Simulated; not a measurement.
# CsO2: how the free axis answers a strain

CsO2, I4/mmm, a = 4.323 Å, c = 7.175 Å. The structure is a COD entry; whether it is the stable form wasn't checked. The program: PBEsol, PAW, 420 eV, Γ-centred 8×8×6 mesh on 6 atoms, Gaussian smearing 0.10 eV; collinear spin, largest moment 0.3 μB. Series: biaxial strain in the a-b plane, c and atoms relaxed; x is the strain in per cent. y is the change of c in per cent of 7.175 Å.

| x (%) | y (%) |
| --- | --- |
| -3.0 | ? |
| -2.0 | 0.36 |
| -1.0 | 0.16 |
| 0.0 | 0.00 |
| 1.0 | -0.23 |
| 2.0 | -0.41 |
| 3.0 | -0.60 |

Fit y = c1 x + c2 x² to the other rows, say what c1 measures, and predict the missing y.

Least squares on the rows shown. y = −0.1895 x − 0.004821 x². With no stress along c, c1 = −2C13/C33 = -0.190. With a term in x³ added, the coefficient of x becomes -0.2014, 6 % more, which shows how far this figure hangs on the form. At x = -3.0 the fit asked for gives 0.53 %. The run gave 0.59 %, so the fit is 0.06 % too low, 5 % of the span of the series, against an rms of 0.02 % on the fitted rows. The row lies outside the fitted range. With a term in x³ added, a fit to the same known rows predicts 0.47 %, further off still.

Wall-clock times with 6 atoms in the input, where recorded: PBEsol single point, 51 s on one thread of Arm Neoverse V1; PBEsol cell relaxation (6 runs), 2.3 to 2.8 min each on one thread of Arm Neoverse V2. This isn't a like-for-like benchmark. The hosts were shared, and the program was a development build.
